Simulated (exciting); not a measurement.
# TaC (Fm-3m) in exciting: further runs, part 2 of 3

exciting sodium. Earlier steps stand in the parts before.

## 3. Band structure, PBE, spin-orbit coupling, no magnetisation

Input file input.xml:

```xml
<input>
  <title>TaC</title>
  <structure speciespath="./" tshift="false">
    <crystal scale="1">
      <basevect>0.000000000000 4.200861175043 4.200861175043</basevect>
      <basevect>4.200861175043 0.000000000000 4.200861175043</basevect>
      <basevect>4.200861175043 4.200861175043 0.000000000000</basevect>
    </crystal>
    <species speciesfile="Ta.xml" rmt="2.3">
      <atom coord="0.000000000000 0.000000000000 0.000000000000"/>
    </species>
    <species speciesfile="C.xml" rmt="1.45">
      <atom coord="0.500000000000 0.500000000000 0.500000000000"/>
    </species>
  </structure>
  <groundstate do="fromscratch" ngridk="7 7 7" rgkmax="7.5" gmaxvr="14" lmaxapw="10" lmaxmat="10" lmaxvr="8" xctype="GGA_PBE" stype="Fermi Dirac" swidth="0.00183747" nempty="50" ValenceRelativity="iora*" epsengy="1e-05" epspot="1e-05" maxscl="60" outputlevel="normal">
    <spin spinorb="true"/>
  </groundstate>
  <properties>
    <bandstructure>
      <plot1d>
        <path steps="80">
          <point coord="0 0 0" label="G"/>
          <point coord="0.5 0 0.5" label="X"/>
          <point coord="0.5 0.25 0.75" label="W"/>
          <point coord="0.375 0.375 0.75" label="K"/>
          <point coord="0 0 0" label="G"/>
          <point coord="0.5 0.5 0.5" label="L"/>
          <point coord="0.625 0.25 0.625" label="U"/>
          <point coord="0.5 0.25 0.75" label="W"/>
          <point coord="0.5 0.5 0.5" label="L"/>
          <point coord="0.375 0.375 0.75" label="K" breakafter="true"/>
          <point coord="0.625 0.25 0.625" label="U"/>
          <point coord="0.5 0 0.5" label="X"/>
        </path>
      </plot1d>
    </bandstructure>
    <dos nwdos="300" winddos="-0.6 0.5" inttype="tetra" ngrdos="100" nsmdos="0"/>
  </properties>
</input>
```

Potentials or basis: all-electron LAPW+lo, shipped species files, valence relativity iora*.

Started as:

```
$ OMP_NUM_THREADS=1 exciting_smp
```

INFO.OUT:

```text
================================================================================
EXCITING SODIUM started
[... 10 lines left out ...]

 Lattice vectors (cartesian) :
      0.0000000000      4.2008611750      4.2008611750
      4.2008611750      0.0000000000      4.2008611750
      4.2008611750      4.2008611750      0.0000000000

 Reciprocal lattice vectors (cartesian) :
     -0.7478449115      0.7478449115      0.7478449115
      0.7478449115     -0.7478449115      0.7478449115
      0.7478449115      0.7478449115     -0.7478449115

 Unit cell volume                           :     148.2671654567
 Brillouin zone volume                      :       1.6729949121

 Species :    1 (Ta)
     parameters loaded from                 :    Ta.xml
     name                                   :    tantalum
     nuclear charge                         :     -73.00000000
     electronic charge                      :      73.00000000
     atomic mass                            :  329847.84330000
     muffin-tin radius                      :       2.30000000
     # of radial points in muffin-tin       :     450

     atomic positions (lattice) :
       1 :   0.00000000  0.00000000  0.00000000

 Species :    2 (C)
     parameters loaded from                 :    C.xml
     name                                   :    carbon
     nuclear charge                         :      -6.00000000
     electronic charge                      :       6.00000000
     atomic mass                            :   21894.16673000
     muffin-tin radius                      :       1.45000000
     # of radial points in muffin-tin       :     250

     atomic positions (lattice) :
       1 :   0.50000000  0.50000000  0.50000000

 Total number of atoms per unit cell        :       2

 Spin treatment                             :    spin-polarised
 Spin-orbit coupling is included
 Global magnetic field (cartesian) :        0.00000000   0.00000000   0.00000000
 non-collinear magnetisation

 Number of Bravais lattice symmetries       :      48
 Number of crystal symmetries               :      48

 k-point grid                               :       7    7    7
 Total number of k-points                   :      20
 k-point set is reduced with crystal symmetries

 R^MT_min * |G+k|_max (rgkmax)              :       7.50000000
 Species with R^MT_min                      :       2 (C)
 Maximum |G+k| for APW functions            :       5.17241379
 Maximum |G| for potential and density      :      14.00000000

 G-vector grid sizes                        :      27    27    27
 Total number of G-vectors                  :    6855

 Maximum angular momentum used for
     APW functions                          :      10
     computing H and O matrix elements      :      10
     potential and density                  :       8
     inner part of muffin-tin               :       2

 Total nuclear charge                       :     -79.00000000
 Total electronic charge                    :      79.00000000
 Total core charge                          :      48.00000000
 Total valence charge                       :      31.00000000

 Number of empty states                     :      50
 Total number of valence states             :     132

 Maximum Hamiltonian size                   :     387
 Maximum number of plane-waves              :     356
 Total number of local-orbitals             :      31

 Exchange-correlation type                  :      20
     Perdew-Burke-Ernzerhof, Phys. Rev. Lett. 77, 3865 (1996)
     Generalised gradient approximation (GGA)

 Smearing scheme                            :    Fermi-Dirac
 Smearing width                             :       0.00183747

 Using multisecant Broyden potential mixing
[... 16 lines left out ...]
+ SCF iteration number :    1                                                  +
++++++++++++++++++++++++++++++++++++++++++++++++++++++++++++++++++++++++++++++++
 Total energy                               :    -15641.92150073
 _______________________________________________________________
 Fermi energy                               :         0.56265014
 Kinetic energy                             :     17596.26362180
 Coulomb energy                             :    -32915.30191222
 Exchange energy                            :      -318.24895532
 Correlation energy                         :        -4.63425499
 No external B-field energy in total energy

 DOS at Fermi energy (states/Ha/cell)       :         9.04612194

 Electron charges :
     core                                   :        48.00000000
     core leakage                           :         0.00008465
     valence                                :        31.00000000
     interstitial                           :         4.39631759
     charge in muffin-tin spheres :
                  atom     1    Ta          :        69.66051789
                  atom     2     C          :         4.94316452
     total charge in muffin-tins            :        74.60368241
     total charge                           :        79.00000000

 Moments :
     interstitial                 :     0.00000000     0.00000000    -0.00000000
     moment in muffin-tin spheres :
         atom     1    Ta         :    -0.00000000    -0.00000000     0.00000000
         atom     2     C         :    -0.00000000     0.00000000     0.00000000
     total moment in muffin-tins  :    -0.00000000    -0.00000000     0.00000000
     total moment                 :    -0.00000000    -0.00000000     0.00000000
[... 607 lines left out ...]
 Electron charges :
     core                                   :        48.00000000
     core leakage                           :         0.00008637
     valence                                :        31.00000000
     interstitial                           :         4.43351191
     charge in muffin-tin spheres :
                  atom     1    Ta          :        70.25898534
                  atom     2     C          :         4.30750275
     total charge in muffin-tins            :        74.56648809
     total charge                           :        79.00000000

 Moments :
     interstitial                 :     0.00000000     0.00000000    -0.00000000
     moment in muffin-tin spheres :
         atom     1    Ta         :     0.00000000    -0.00000000     0.00000000
         atom     2     C         :     0.00000000    -0.00000000    -0.00000000
     total moment in muffin-tins  :     0.00000000    -0.00000000     0.00000000
     total moment                 :     0.00000000    -0.00000000    -0.00000000

 RMS change in effective potential (target) :  0.475534E-06  ( 0.100000E-04)
 Absolute change in total energy   (target) :  0.740261E-05  ( 0.100000E-04)
 Charge distance                   (target) :  0.429896E-08  ( 0.100000E-04)

++++++++++++++++++++++++++++++++++++++++++++++++++++++++++++++++++++++++++++++++
| Convergency criteria checked for the last 2 iterations                       +
| Convergence targets achieved. Performing final SCF iteration                 +
++++++++++++++++++++++++++++++++++++++++++++++++++++++++++++++++++++++++++++++++
 Total energy                               :    -15664.29134257
 _______________________________________________________________
 Fermi energy                               :         0.57901360
 Kinetic energy                             :     17579.78716357
 Coulomb energy                             :    -32921.00204608
 Exchange energy                            :      -318.42175690
 Correlation energy                         :        -4.65470315
 No external B-field energy in total energy

 DOS at Fermi energy (states/Ha/cell)       :        18.69501944

 Electron charges :
     core                                   :        48.00000000
     core leakage                           :         0.00008637
     valence                                :        31.00000000
     interstitial                           :         4.43351189
     charge in muffin-tin spheres :
                  atom     1    Ta          :        70.25898542
                  atom     2     C          :         4.30750268
     total charge in muffin-tins            :        74.56648811
     total charge                           :        79.00000000

 Moments :
     interstitial                 :    -0.00000000     0.00000000     0.00000000
     moment in muffin-tin spheres :
         atom     1    Ta         :     0.00000000     0.00000000     0.00000000
         atom     2     C         :    -0.00000000    -0.00000000     0.00000000
     total moment in muffin-tins  :     0.00000000    -0.00000000     0.00000000
     total moment                 :     0.00000000     0.00000000     0.00000000

++++++++++++++++++++++++++++++++++++++++++++++++++++++++++++++++++++++++++++++++
[... 7 lines left out ...]

--------------------------------------------------------------------------------
- CAUTION! Warnings have been written in file WARNING.OUT !                    -
--------------------------------------------------------------------------------
================================================================================
| EXCITING SODIUM stopped                                                      =
================================================================================
```

Wall time 3.4 min (1 thread of Arm Neoverse V2, shared host); peak memory 0.14 GiB.

What came out:

| Item | Value |
| --- | --- |
| Band gap on the k mesh | none (metal or under the smearing width) |
| All electrons inside the program's atomic spheres | Ta 70.26; C 4.31 (radii Ta 2.3, C 1.45 bohr) |

Levels at the corners of the path, in eV from the Fermi level:
```
point  band 27  band 28  band 29  band 30  band 31  band 32  band 33  band 34  band 35  band 36
    Γ    -1.45    -1.45    -1.08    -1.08    -0.56    -0.56    -0.36    -0.36    -0.36    -0.36
    X    -4.54    -4.54    -1.83    -1.83    -1.46    -1.46     2.65     2.65     3.94     3.94
    W    -5.18    -5.18    -4.67    -4.67     1.65     1.65     1.68     1.68     4.15     4.15
    K    -4.82    -4.82    -3.76    -3.76    -0.56    -0.56     3.17     3.17     4.07     4.07
    Γ    -1.45    -1.45    -1.08    -1.08    -0.56    -0.56    -0.36    -0.36    -0.36    -0.36
    L    -5.53    -5.53    -5.41    -5.41     2.73     2.73     2.76     2.76     3.85     3.85
    U    -4.82    -4.82    -3.76    -3.76    -0.56    -0.56     3.17     3.17     4.07     4.07
    W    -5.18    -5.18    -4.67    -4.67     1.65     1.65     1.68     1.68     4.15     4.15
    L    -5.53    -5.53    -5.41    -5.41     2.73     2.73     2.76     2.76     3.85     3.85
    K    -4.82    -4.82    -3.76    -3.76    -0.56    -0.56     3.17     3.17     4.07     4.07
    U    -4.82    -4.82    -3.76    -3.76    -0.56    -0.56     3.17     3.17     4.07     4.07
    X    -4.54    -4.54    -1.83    -1.83    -1.46    -1.46     2.65     2.65     3.94     3.94
```

States per cell in windows of 0.5 eV (zero at the Fermi level; states under -8 eV left out):
```tsv
from (eV)	total
-8.0	0.16
-7.5	0.31
-7.0	0.40
-6.5	0.41
-6.0	0.29
-5.5	1.04
-5.0	1.52
-4.5	0.75
-4.0	0.41
-3.5	0.28
-3.0	0.21
-2.5	0.11
-2.0	0.17
-1.5	0.22
-1.0	0.26
-0.5	0.29
0.0	0.36
0.5	0.47
1.0	0.42
1.5	0.38
2.0	0.77
2.5	0.85
3.0	0.84
3.5	0.91
4.0	0.62
4.5	0.24
5.0	0.31
5.5	0.35
6.0	0.34
6.5	0.53
7.0	0.54
7.5	0.52
```

Caveat: total energies with spin-orbit coupling aren't reliable in this program, so none is listed and the log's shouldn't be used; the tetrahedron DOS on this energy grid can lose part of the weight of narrow d or f bands.

(Part 2 of 3 ends here.)
